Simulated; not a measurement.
Polymorphs of C3N4

Computed with DFT PBE, scalar-relativistic, plane waves, PAW. All cells share a 420 eV cutoff and Γ-centred k meshes spaced at most 0.3 Å⁻¹ (0.19 for metals, 2π included).

Temperature and zero-point effects are left out. The comparison covers the computed candidates alone. No dispersion correction is applied, so the spacing between layers, chains or molecules is poorly fixed, and with it the volume and density (C3N4 R3m). No run is spin-polarised.

```json
{"#": "1", "started from": "database cell", "space group": "R3m (No. 160)", "atoms": "7", "V (Å³/atom)": "11.0", "ΔE (meV/atom)": "0", "gap on mesh (eV)": "1.52"}
{"#": "2", "started from": "database cell", "space group": "P6_3/m (No. 176)", "atoms": "14", "V (Å³/atom)": "6.2", "ΔE (meV/atom)": "202", "gap on mesh (eV)": "3.26"}
```

The lowest structure: Space group R3m (No. 160), trigonal, a = 4.782 Å, c = 11.639 Å. C has 2 N at 1.33 Å and 1 N at 1.46 Å; N on Wyckoff site b (3 atoms of the primitive cell) has 2 C at 1.33 Å; around N on Wyckoff site a (1 atom of the primitive cell) lie 3 C at 1.46 Å. Its energy against the elements is 0.374 eV/atom, so it is unstable even against them. Formation energies are uncorrected and refer to the lowest elemental structures computed at the same level (N₂ as a molecule).

```xyz
7
Lattice="2.3911 1.3805 3.8795 -2.3911 1.3805 3.8795 0.0000 -2.7610 3.8795" Properties=species:S:1:pos:R:3 pbc="T T T"
C     0.0000    1.2984    3.8771
C     1.1244   -0.6492    3.8771
C    -1.1244   -0.6492    3.8771
N     1.1704    0.6757    3.8778
N     0.0000   -1.3514    3.8778
N     0.0000    0.0000    7.7520
N    -1.1704    0.6757    3.8778
```

The second: Space group P6_3/m (No. 176), hexagonal, a = 6.448 Å, c = 2.422 Å. Around C lie 4 N at 1.46–1.47 Å; N on Wyckoff site h (6 atoms of the primitive cell) is coordinated by 3 C at 1.46 Å; N on Wyckoff site c (2 atoms of the primitive cell) has 3 C at 1.47 Å.

Run times: 6 of the runs behind this (inputs of 2 to 14 atoms) needed 2.5 to 64 s of wall time each (median 23 s), on 1 to 4 threads of Arm Neoverse V1 or Intel Xeon at 2.5 GHz (Skylake/Cascade Lake), where recorded. Among them: PBE cell relaxation (3 runs, 2 to 14 atoms), 23 to 64 s each on 1 to 4 threads; PBE relaxation (2 atoms), 25 s on one thread. The times give a sense of scale, and aren't a controlled comparison. Some hosts were shared, so the times are rough. The program was a development build.
